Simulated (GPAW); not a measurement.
# TiSeS (P3m1) in GPAW: a series of runs

Runs on TiSeS. Level: PBEsol+U. Tasks: band structure.

Program: GPAW 26.7.0. These are calculated values, not measurements. Logs are shortened: lines on timing, memory, paths and dates and some standing lists are left out, and cuts for length are marked. The log counts tension as positive stress, the text compression.

### 1 Starting point

It takes space group P3m1 (No. 156, trigonal). Conventional cell: a = 3.488 Å, b = 3.488 Å, c = 6.182 Å, α = 90.00°, β = 90.00°, γ = 120.00°. Se (site symmetry 3m) is surrounded by 3 Ti at 2.57 Å. Ti (site symmetry 3m) has 3 S at 2.41 Å and 3 Se at 2.57 Å as nearest neighbours. S (site symmetry 3m) is surrounded by 3 Ti at 2.41 Å.

The cell comes from a database or a generator and needn't be the stable form of this composition.

### 2 Band structure, PBEsol+U

Contents of run.py:

```python
from ase import Atoms
from ase.dft.bandgap import bandgap
from ase.io import write
from ase.units import GPa
from gpaw import GPAW, PW, setup_paths

setup_paths.insert(0, '.')

atoms = Atoms(['Se', 'Ti', 'S'],
              cell=[[3.4882679803, 0.0, 0.0],
                    [-1.7441339901, 3.0209286861, 0.0],
                    [0.0, 0.0, 6.18189375]],
              scaled_positions=[[0.6666666667, 0.3333333333, 0.24321068],
                                [0.3333333333, 0.6666666667, 0.9859768],
                                [0.0, 0.0, 0.77081351]],
              pbc=True)

calc = GPAW(mode=PW(600),
            xc='PBEsol',
            kpts={'size': (8, 8, 4), 'gamma': True},
            occupations={'name': 'fermi-dirac', 'width': 0.05},
            setups={'Ti': ':d,6.0'},
            nbands=24,
            convergence={'density': 1e-05, 'energy': 1e-05},
            maxiter=150,
            txt='gpaw.txt')
atoms.calc = calc
energy = atoms.get_potential_energy()
forces = atoms.get_forces()
stress = atoms.get_stress()
calc.write('gs.gpw')
write('result.traj', atoms)
print(f'Energy: {energy:.6f} eV')
print('Forces (eV/A):')
print(forces.round(4))
print('Stress (GPa):', (stress / GPa).round(3))
print('Fermi level:', round(calc.get_fermi_level(), 4), 'eV')
print(f'Gap: {bandgap(calc)[0]:.4f} eV, direct: {bandgap(calc, direct=True)[0]:.4f} eV')

path = atoms.cell.bandpath('GMKGALHA,LM,KH', npoints=60, eps=1e-4)
bs_calc = calc.fixed_density(kpts=path, symmetry='off', nbands=38,
                             convergence={'bands': 'CBM+6.0', 'eigenstates': 1e-6}, txt='bands.txt')
bs = bs_calc.band_structure()
bs.write('bs.json')
print(f'Gap on the path: {bandgap(bs_calc)[0]:.4f} eV')
```

Potentials or basis: PAW data sets generated in the run's folder for this functional, pw.

Launch:

```sh
gpaw-setup -f PBEsol S Se Ti
OMP_NUM_THREADS=1 python run.py
```

gpaw.txt:

```text
__  _  _
 | _ |_)|_||  |
 |__||  | ||/\| - 26.7.0

Input parameters:
  mode=PW(ecut=600.0),
  convergence={'density': 1e-05, 'energy': 1e-05},
  kpts=MonkhorstPack(size=(8, 8, 4), gamma=True),
  maxiter=150,
  nbands=24,
  occupations=Occupations(name='fermi-dirac', width=0.05),
  setups={'Ti': ':d,6.0'},
  xc=XC(name='PBEsol')

Diagonalizing LCAO Hamiltonian
Converting LCAO to pw mode

         Ti

       S

            Se

Atoms  # Å, Bohr magnetons
|   | symbol |         x |        y |        z |    initial magnetic moments |
|---|--------|-----------|----------|----------|-----------------------------|
| 0 |     Se |  1.744134 | 1.006976 | 1.503503 | ( 0.0000,  0.0000,  0.0000) |
| 1 |     Ti | -0.000000 | 2.013952 | 6.095204 | ( 0.0000,  0.0000,  0.0000) |
| 2 |      S |  0.000000 | 0.000000 | 4.765087 | ( 0.0000,  0.0000,  0.0000) |

Unit cell  # Å
| periodic |         x |        y |        z |  lengths |     angles |
|----------|-----------|----------|----------|----------|------------|
|      yes |  3.488268 | 0.000000 | 0.000000 | 3.488268 |  90.000000 |
|      yes | -1.744134 | 3.020929 | 0.000000 | 3.488268 |  90.000000 |
|      yes |  0.000000 | 0.000000 | 6.181894 | 6.181894 | 120.000000 |

Number of symmetries: 6
Symmetry operations  # r_c * U_cc + t_c -> r_c
|   | kind |            matrix            |
|---|------|------------------------------|
| 0 |  σ   |  1, 1, 0,  0,-1, 0,  0, 0, 1 |
| 1 |  E   |  1, 0, 0,  0, 1, 0,  0, 0, 1 |
| 2 |  C3  |  0, 1, 0, -1,-1, 0,  0, 0, 1 |
| 3 |  σ   |  0,-1, 0, -1, 0, 0,  0, 0, 1 |
| 4 |  σ   | -1, 0, 0,  1, 1, 0,  0, 0, 1 |
| 5 |  C3  | -1,-1, 0,  1, 0, 0,  0, 0, 1 |

BZ-sampling:
  Number of BZ points: 256
  Number of IBZ points: 35

  Monkhorst-Pack size: [8, 8, 4]
  Monkhorst-Pack shift: [0.0625, 0.0625, 0.125]

K-points  # in reciprocal-cell coordinates
|     |                                coordinates |     weight |
|-----|--------------------------------------------|------------|
|   0 | (  0.00000000,   0.00000000,   0.00000000) | 0.00390625 |
|   1 | (  0.00000000,   0.00000000,   0.25000000) | 0.00781250 |
|   2 | (  0.00000000,   0.00000000,   0.50000000) | 0.00390625 |
|   3 | (  0.12500000,   0.00000000,  -0.25000000) | 0.02343750 |
|   4 | (  0.12500000,   0.00000000,   0.00000000) | 0.02343750 |
|   5 | (  0.12500000,   0.00000000,   0.25000000) | 0.02343750 |
|   6 | (  0.12500000,   0.00000000,   0.50000000) | 0.02343750 |
|   7 | (  0.25000000,  -0.12500000,   0.00000000) | 0.02343750 |
|   8 | (  0.25000000,  -0.12500000,   0.25000000) | 0.04687500 |
|   9 | (  0.25000000,  -0.12500000,   0.50000000) | 0.02343750 |
| ... |                                            |            |
|  34 | (  0.50000000,   0.50000000,   0.50000000) | 0.01171875 |

Plane wave coefficients: 2194
Cutoff: 600.0 eV

Spin-components: 1 (collinear spins)
Bands:           24
Projectors:      16
Spin-degeneracy: 2
Datatype:        complex128

Parallelization:
  kpt:    1
  domain: 1
  band:   1

Density:
  Valence electrons: 24.0
  Components: 1
  Grid points: [20 20 35]
  Charge: 0.0  # |e|

Potential:
  Grid points: [20 20 35]

species:
  Se:
    name:    Selenium
    Z:       34.0
    valence: 6
    core:    28
    charge:  0.0  # [|e|]
    compensation charges:
      type: gauss
      rc: 0.27  # [Å]
      lmax: 2
    cutoffs:
      filter: 1.77  # [Å]
      core: 2.67  # [Å]
    projectors
    | kind |    occ | energy [eV] | rcut [Å] |
    |------|--------|-------------|----------|
    |   4s |  2.000 |     -17.281 |    0.847 |
    |   4p |  4.000 |      -6.511 |    1.005 |
    |    s |        |       9.930 |    0.847 |
    |    p |        |      20.700 |    1.005 |
    |    d |        |       0.000 |    0.847 |

    Using partial waves for Se as LCAO basis

  Ti:
    name:    Titanium
    Z:       22.0
    valence: 12
    core:    10
    charge:  0.0  # [|e|]
    Hubbard: {U: 6.0,  # eV
              l: 2,
              scale: True}
    compensation charges:
      type: gauss
      rc: 0.38  # [Å]
      lmax: 2
    cutoffs:
      filter: 2.23  # [Å]
      core: 1.02  # [Å]
    projectors
    | kind |    occ | energy [eV] | rcut [Å] |
    |------|--------|-------------|----------|
    |   3s |  2.000 |     -62.441 |    1.270 |
    |   4s |  2.000 |      -4.477 |    1.270 |
    |   3p |  6.000 |     -38.776 |    1.058 |
    |   4p |  0.000 |      -1.449 |    1.058 |
    |   3d |  2.000 |      -4.275 |    1.058 |
    |    d |        |      22.937 |    1.058 |

    Using partial waves for Ti as LCAO basis

  S:
    name:    Sulfur
    Z:       16.0
    valence: 6
    core:    10
    charge:  0.0  # [|e|]
    compensation charges:
      type: gauss
      rc: 0.24  # [Å]
      lmax: 2
    cutoffs:
      filter: 1.77  # [Å]
      core: 1.66  # [Å]
    projectors
    | kind |    occ | energy [eV] | rcut [Å] |
    |------|--------|-------------|----------|
    |   3s |  2.000 |     -17.192 |    0.974 |
    |   3p |  4.000 |      -6.978 |    0.979 |
    |    s |        |      10.020 |    0.974 |
    |    p |        |      20.234 |    0.979 |
    |    d |        |       0.000 |    0.900 |

    Using partial waves for S as LCAO basis

Reference energy: -100096.278583  # eV

eigensolver:
  PPCG
  Converge bands: occupied
  niter=2

density mixing:
  MSR1-Mixer
  Pratt-step length: 0.05
  Maximum mixing coefficient: 0.75
  Old densities: 10
  SVD Regularization: 0.005
  Good broyden scale: 1.0
  Trust region scale: 1.0
  Backstep threshold: 4.0
  History deletion threshold: 6.0
  Fourier metric: weight=20.0, sigma=0.015

occupation numbers:
  Fermi-Dirac:
    width: 0.0500  # eV

poisson solver:
  ecut: 4800.0  # eV

xc functional:
  name: PBEsol with 2 nearest neighbor stencil

convergence criteria:
- Maximum integral of absolute [dens]ity change: 1e-05 electrons / valence electron
- Maximum [total energy] change in last 3 cyles: 1e-05 eV / valence electron
- Maximum integral of absolute [eigenst]ate change: 4e-08 eV^2 / valence electron
maximum number of iterations: 150

SCF iterations
|iter     | |      energy | eigst |  dens |
|---------|-|-------------|-------|-------|
|iter:   1| |  -16.432912 | -0.04 |       |
|iter:   2| |  -15.877956 | -2.01 | -0.96 |
|iter:   3| |  -14.771647 | -0.99 | -1.02 |
|iter:   4| |  -14.836607 | -2.74 | -1.50 |
|iter:   5| |  -14.896163 | -2.75 | -1.68 |
|iter:   6| |  -14.911383 | -3.14 | -1.84 |
|iter:   7| |  -14.913703 | -3.97 | -2.49 |
|iter:   8| |  -14.915836 | -4.35 | -2.73 |
|iter:   9| |  -14.916248 | -5.37 | -3.33 |
|iter:  10| |  -14.916265 | -6.31 | -3.85 |
|iter:  11| |  -14.916266c| -7.75c| -4.38 |
|iter:  12| |  -14.916266c| -7.63c| -4.93 |
|iter:  13| |  -14.916266c| -8.22c| -5.38c|

Converged in 13 steps
Energy contributions relative to reference atoms: (reference = -100096.278583)

Energy contributions:
  Kinetic:          19.597675
  Coulomb:         -22.550492
  Zero:              0.267673
  External:          0.000000
  Xc:              -12.230907
  Entropy:          -0.000431
  Spinorbit:         0.000000
  ----------------------------
  Free energy:     -14.916482
  Extrapolated:    -14.916266

dipole moment: (-5.906251, -9.498749, 17.961941)  # |e|*Ang

Fermi level: 6.018
Eigenvalues  # (at kpt = [0.000, 0.000, 0.000])
| band index |      eig [eV] | occ [0-2] |
|------------|---------------|-----------|
|          0 |       -53.696 |     2.000 |
|        ... |               |           |
|          4 |        -8.320 |     2.000 |
|          5 |        -6.900 |     2.000 |
|          6 |         0.376 |     2.000 |
|          7 |         2.679 |     2.000 |
|          8 |         2.679 |     2.000 |
|          9 |         5.098 |     2.000 |
[... 8 lines left out ...]
|         18 |        11.393 |     0.000 |
|         19 |        14.644 |     0.000 |
|        ... |               |           |
|         23 |        17.899 |     0.000 |

Gap: 0.385 eV
Transition (v -> c):
  (s=0, k=0, n=11, [0.00, 0.00, 0.00]) -> (s=0, k=34, n=12, [0.50, 0.50, 0.50])
Direct/indirect transitions are different
Direct gap: 0.981 eV
Transition at: (s=0, k=0, n=11, [0.00, 0.00, 0.00])

Forces  # eV/Ang
|        x |        y |        z |
|----------|----------|----------|
| -0.00000 | -0.00000 |  0.04577 |  # Se   0
| -0.00000 |  0.00000 |  0.34502 |  # Ti   1
| -0.00000 |  0.00000 | -0.39080 |  # S    2

Stress tensor  # eV/Ang^3
|         x |         y |         z |
|-----------|-----------|-----------|
| -0.010777 |  0.000000 |  0.000000 |
|  0.000000 | -0.010777 |  0.000000 |
|  0.000000 |  0.000000 | -0.005561 |

# Writing to gs.gpw (mode='')
```

Wall time 68 s (1 thread of Arm Neoverse V2, shared host); peak memory 0.33 GiB.

What came out:

| Quantity | Value |
| --- | --- |
| Free energy | -14.9165 eV |
| Pressure | 1.4 GPa |
| Largest force | 0.391 eV/Å |
| Band gap on the k mesh | 0.38 eV, indirect (least direct gap 0.98 eV) |
| Band gap along the path | 0.38 eV, indirect (least direct gap 0.98 eV) |

Forces on the atoms (eV/Å):
```
Se   0.000  0.000  0.046
Ti   0.000  0.000  0.345
S    0.000  0.000 -0.391
```

Stress tensor (GPa, compression positive):
```
1.73 0.00 0.00
0.00 1.73 0.00
0.00 0.00 0.89
```

Levels at the corners of the path, in eV from the valence-band top:
| point | band 9 | band 10 | band 11 | band 12 | band 13 | band 14 | band 15 | band 16 |
| --- | --- | --- | --- | --- | --- | --- | --- | --- |
| Γ | -3.15 | -0.73 | 0.00 | 0.00 | 0.98 | 0.98 | 1.60 | 3.27 |
| M | -3.14 | -3.13 | -2.73 | -1.68 | 0.51 | 2.13 | 2.57 | 3.16 |
| K | -4.24 | -2.97 | -2.94 | -2.75 | 1.86 | 2.00 | 2.18 | 2.54 |
| Γ | -3.15 | -0.73 | 0.00 | 0.00 | 0.98 | 0.98 | 1.60 | 3.27 |
| A | -3.14 | -2.59 | -0.09 | -0.09 | 0.98 | 0.98 | 2.01 | 3.41 |
| L | -3.19 | -3.06 | -1.89 | -1.54 | 0.38 | 2.07 | 2.59 | 3.24 |
| H | -4.45 | -3.31 | -2.58 | -2.57 | 1.90 | 2.04 | 2.13 | 2.68 |
| A | -3.14 | -2.59 | -0.09 | -0.09 | 0.98 | 0.98 | 2.01 | 3.41 |
| L | -3.19 | -3.06 | -1.89 | -1.54 | 0.38 | 2.07 | 2.59 | 3.24 |
| M | -3.14 | -3.13 | -2.73 | -1.68 | 0.51 | 2.13 | 2.57 | 3.16 |
| K | -4.24 | -2.97 | -2.94 | -2.75 | 1.86 | 2.00 | 2.18 | 2.54 |
| H | -4.45 | -3.31 | -2.58 | -2.57 | 1.90 | 2.04 | 2.13 | 2.68 |

Caveat: this functional lacks dispersion, which binds the layers, so the pressure and a relaxed spacing across them are unreliable.

### 3 Band structure, PBEsol+U

Changes to run.py since step 2:

```diff
@@ -21,3 +21,3 @@
             occupations={'name': 'fermi-dirac', 'width': 0.05},
-            setups={'Ti': ':d,6.0'},
+            setups={'Ti': ':d,8.0'},
             nbands=24,
```

Potentials or basis: PAW data sets generated in the run's folder for this functional, pw.

Launch:

```sh
gpaw-setup -f PBEsol S Se Ti
OMP_NUM_THREADS=1 python run.py
```

Wall time 71 s (1 thread of Arm Neoverse V2, shared host); peak memory 0.33 GiB.

The run converged. Its results:

```yaml
Free_energy: -13.6929 eV
Pressure: 2.8 GPa
Largest_force: 0.562 eV/Å
Band_gap_on_the_k_mesh: 0.73 eV, indirect (least direct gap 1.39 eV)
Band_gap_along_the_path: 0.73 eV, indirect (least direct gap 1.39 eV)
```

Forces on the atoms (eV/Å):
```
Se   0.000  0.000  0.093
Ti   0.000  0.000  0.469
S    0.000  0.000 -0.562
```

Stress tensor (GPa, compression positive):
```
3.31 0.00 0.00
0.00 3.31 0.00
0.00 0.00 1.79
```

Levels at the corners of the path, in eV from the valence-band top:
```
point  band 9  band 10  band 11  band 12  band 13  band 14  band 15  band 16
    Γ   -3.16    -0.72     0.00     0.00     1.39     1.39     2.05     3.38
    M   -3.14    -3.10    -2.73    -1.69     0.82     2.47     2.81     3.55
    K   -4.23    -2.96    -2.96    -2.76     2.15     2.17     2.35     3.08
    Γ   -3.16    -0.72     0.00     0.00     1.39     1.39     2.05     3.38
    A   -3.14    -2.58    -0.09    -0.09     1.40     1.40     2.47     3.51
    L   -3.20    -3.03    -1.90    -1.55     0.73     2.34     3.01     3.64
    H   -4.49    -3.33    -2.58    -2.56     2.42     2.44     2.46     2.87
    A   -3.14    -2.58    -0.09    -0.09     1.40     1.40     2.47     3.51
    L   -3.20    -3.03    -1.90    -1.55     0.73     2.34     3.01     3.64
    M   -3.14    -3.10    -2.73    -1.69     0.82     2.47     2.81     3.55
    K   -4.23    -2.96    -2.96    -2.76     2.15     2.17     2.35     3.08
    H   -4.49    -3.33    -2.58    -2.56     2.42     2.44     2.46     2.87
```

Caveat: this functional lacks dispersion, which binds the layers, so the pressure and a relaxed spacing across them are unreliable.
